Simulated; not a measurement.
Wanted: the native input for a run.

```
Task                : band structure
Functional          : PBEsol
Potentials or basis : all-electron LAPW, inner shells corrected to Dirac's equation
Cutoff              : 295 eV (chosen from the basis error)
Basis error allowed : 0.001 eV/atom
k mesh              : 8 × 8 × 8
Occupations         : fermi-dirac, width 0.05 eV
Spin                : no spin polarisation
```

BiO:

```
CELL_PARAMETERS angstrom
1.99990 1.15464 3.12233
-1.99990 1.15464 3.12233
0.00000 -2.30928 3.12233
ATOMIC_POSITIONS crystal
Bi 0.00727 0.00727 0.00727
O 0.26773 0.26773 0.26773
```

The cell comes from a database or a generator and needn't be the stable form of this composition.

The input as run:

input.yaml

```yaml
crystal:
  lattice:
    - [1.9998985427, 1.154641962, 3.1223286876]
    - [-1.9998985427, 1.154641962, 3.1223286876]
    - [0.0, -2.309283924, 3.1223286876]
  atoms:
    - { symbol: Bi, position: [0.007272, 0.007272, 0.007272] }
    - { symbol: O, position: [0.267728, 0.267728, 0.267728] }
kpoints:
  mp_grid: { grid: [8, 8, 8] }
  band_path:
    path:
      - [0.0, 0.0, 0.0]
      - [0.5, 0.0, 0.0]
      - [0.5, 0.2578354534, -0.2578354534]
    npoints: 6
scf:
  occupations: { method: fermi_dirac, width: 0.05 }
hamiltonian:
  xc: pbesol
  pseudopotentials:
    kind: all_electron
    lapw: { basis_error: 0.001 }
    dirac_shells: { Bi: ["4p", "4d"] }
output:
  forces: true
  stress: true
  eigenvalues: true
```

Potentials or basis: all-electron LAPW, inner shells corrected to Dirac's equation.

Command:

```bash
$ dft run input.yaml --threads 1 --pin off --max-ram 3072MiB --backend cpu --events-out ev --progress --plain --runs-dir out
```

It gave:

| Property | Result |
| --- | --- |
| Pressure | -2.9 GPa |
| Largest force | 0.035 eV/Å |
| Band gap on the k mesh | none (metal or under the smearing width) |
| Band gap along the path | 2.44 eV, direct |

Caveat: spin-orbit coupling is left out, which moves the levels of the heavy elements; an odd number of electrons without spin polarisation forces a metal; a magnetic or distorted state may lie lower.

Run time: 75 s on 1 thread of Intel(R) Xeon(R) Processor @ 2.50GHz (Skylake/Cascade Lake), on a shared host, peak memory 0.41 GiB.
